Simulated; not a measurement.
# Varying the input for YN

The reference input for the program (plane-wave DFT with PAW):

```yaml
crystal:
  lattice:
    - [0.0, 2.647993, 2.647993]
    - [2.647993, 0.0, 2.647993]
    - [2.647993, 2.647993, 0.0]
  atoms:
    - { symbol: "Y", position: [0.0, 0.0, 0.0] }
    - { symbol: "N", position: [0.75, 0.75, 0.75] }
basis:
  ecutwfc: 420
kpoints:
  mp_grid: { grid: [6, 6, 6] }
hamiltonian:
  xc: pbe
scf:
  occupations: { method: gaussian, width: 0.1 }
output:
  forces: true
  stress: true
  eigenvalues: true
```

Command:

```bash
dft run input.yaml --threads 1 --pin off --max-ram 1331MiB --backend cpu --events-out ev --progress --plain --runs-dir out
```

The run converges in 6 SCF iterations on 16 irreducible k-points: pressure -1.08 GPa, gap on the sampled k-points 2.04 eV.

The inputs are trials, many of them unsound on purpose. Their numbers show the effect of the settings and aren't properties of the material. Each trial's input is given as a difference from the reference's; energies are extrapolated to zero smearing where there is one, and pressure is positive in compression.

Trial 1:

```diff
 basis:
+  ecutrho_ratio: 6
 kpoints:
-  mp_grid: { grid: [6, 6, 6] }
+  mp_grid: { grid: [2, 2, 2] }
 hamiltonian:
+  hubbard: { sites: [{ species: "Y", l: d, u: 6.0, j: 0.32 }] }
 scf:
-  occupations: { method: gaussian, width: 0.1 }
+  occupations: { method: fixed }
+  n_extra_bands: 8
+  eigensolver: { real_solve: false }
+  max_iter: 74
```

The run converges in 8 SCF iterations on 3 irreducible k-points: pressure 7.31 GPa, gap on the sampled k-points 1.41 eV. Under a U the state reached may not be the lowest.

Trial 2:

```diff
 basis:
-  ecutwfc: 420
+  ecutwfc: "23 Ha"
```

The run converges in 6 SCF iterations on 16 irreducible k-points: energy 2.43 meV per atom below the reference, pressure -1.09 GPa, gap on the sampled k-points 2.04 eV.

Trial 3:

```diff
 kpoints:
-  mp_grid: { grid: [6, 6, 6] }
+  mp_grid: { grid: [2, 7, 3] }
 hamiltonian:
-  xc: pbe
+  xc: pw92
 scf:
+  max_iter: 5
```

The run converges in 5 SCF iterations on 22 irreducible k-points: pressure -6.89 GPa, largest force 0.321 eV/Å, gap on the sampled k-points 1.95 eV. It warns that the mesh lowers the symmetry.

Trial 4:

```diff
 hamiltonian:
-  xc: pbe
+  xc: blyp
+  dispersion: none
 scf:
+  mixing:
+    algorithm: broyden
+    beta: 0.99
+    ndim: 1
+    preconditioner: local_kerker
+  self_checks: high
+  max_iter: 89
```

The run converges in 7 SCF iterations on 16 irreducible k-points: pressure 2.21 GPa, gap on the sampled k-points 2.26 eV.

Trial 5 (volume scaled):

```diff
 crystal:
   lattice:
-    - [0.0, 2.647993, 2.647993]
-    - [2.647993, 0.0, 2.647993]
-    - [2.647993, 2.647993, 0.0]
+    - [0.0, 2.629325762, 2.629325762]
+    - [2.629325762, 0.0, 2.629325762]
+    - [2.629325762, 2.629325762, 0.0]
 basis:
-  ecutwfc: 420
+  ecutwfc: 370
 kpoints:
-  mp_grid: { grid: [6, 6, 6] }
+  mp_grid: { grid: [1, 6, 5] }
 hamiltonian:
-  xc: pbe
+  xc: revpbe
 scf:
-  occupations: { method: gaussian, width: 0.1 }
+  occupations: { method: cold, width: 0.0084 }
+  max_iter: 40
```

The run converges in 6 SCF iterations on 16 irreducible k-points: pressure -1.45 GPa, largest force 3.030 eV/Å, gap on the sampled k-points 2.28 eV. It warns that the cutoff lies under the recommended one, 420 eV for these potentials; that the mesh lowers the symmetry. Forces of revPBE on these PAW sets can be off by 10 %.

Trial 6:

```diff
 basis:
-  ecutwfc: 420
+  ecutwfc: "11 Ha"
 hamiltonian:
-  xc: pbe
+  xc: r2scan
 output:
+  populations: true
```

The run converges in 7 SCF iterations on 16 irreducible k-points: pressure -1.49 GPa (unreliable at so low a cutoff), gap on the sampled k-points 2.46 eV. It warns that the cutoff lies under the recommended one, 500 eV for these potentials.

Time and hardware: 7 timed runs behind this (inputs of 2 atoms) took 1.6 to 3.8 s of wall time each (median 2.3 s), on one thread (processor not recorded). Among them: revPBE single point, 1.6 s; PBE single point (2 runs), 1.8 to 2.3 s each; PBE+U single point, 2.3 s; BLYP single point, 2.5 s; r2SCAN single point, 3.8 s. The times give a sense of scale, and aren't a controlled comparison. The program was a development build.
